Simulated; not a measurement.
GaP:

```
Ga P
1.0
     3.84172    0.00000    0.00000
    -1.92086    3.32703    0.00000
     0.00000    0.00000    6.33293
Ga P
2 2
Direct
  0.33333 0.66667 0.00005
  0.66667 0.33333 0.50005
  0.33333 0.66667 0.37395
  0.66667 0.33333 0.87395
```

Measurements of this composition are mostly on another form, of space group No. 216.

```yaml
Program: an electronic-structure code
Task: relaxation of cell and atoms
Functional: rPW86-PBE
Dispersion: rVV10
Potentials_or_basis: built-in PAW
Cutoff: "420 eV (not typed: the program's choice for these potentials)"
k_mesh: 8 × 8 × 4
Occupations: fermi-dirac, width 0.05 eV
Spin: no spin polarisation
```

At the start: volume 20.24 Å³/atom.

Question: Where does the relaxation end?

Answer: It ends after 5 steps and the volume is 21.08 Å³/atom (+4.2 %); space group P6_3mc (No. 186, to 0.05 Å).

Step by step:
```tsv
step	energy change (eV)	largest force (eV/Å)	volume (Å³)
1	0.0000	0.0158	80.94
2	-0.0308	0.0049	83.31
3	-0.0335	0.0053	84.27
4	-0.0335	0.0005	84.33
5	-0.0345	0.0005	84.33
```

Final structure:
```cif
data_structure
_symmetry_space_group_name_H-M 'P 1'
_symmetry_Int_Tables_number 1
_cell_length_a 3.8927
_cell_length_b 3.8927
_cell_length_c 6.4263
_cell_angle_alpha 90.000
_cell_angle_beta 90.000
_cell_angle_gamma 120.000
_cell_volume 84.33
loop_
_atom_site_label
_atom_site_type_symbol
_atom_site_fract_x
_atom_site_fract_y
_atom_site_fract_z
_atom_site_occupancy
Ga1 Ga 0.33333 0.66667 0.00016 1
Ga2 Ga 0.66667 0.33333 0.50016 1
P1 P 0.33333 0.66667 0.37384 1
P2 P 0.66667 0.33333 0.87384 1
```

Caveat: the plane-wave basis is chosen anew once the cell has moved, so the energies of steps on either side of that aren't comparable; the PAW data sets come from PBE, with cores solved anew for the run's functional, which leaves a small shift of forces and pressure.

Cost: the run behind this (4 atoms in its input) took 14 s of wall time on 2 threads of Arm Neoverse V1, with a peak memory of 0.38 GiB. The command was `dft run input.yaml --threads 2 --pin off --max-ram 5120MiB --backend cpu --events-out ev --progress --plain --runs-dir out`. The host was shared, so the time is rough. The program was a development build.
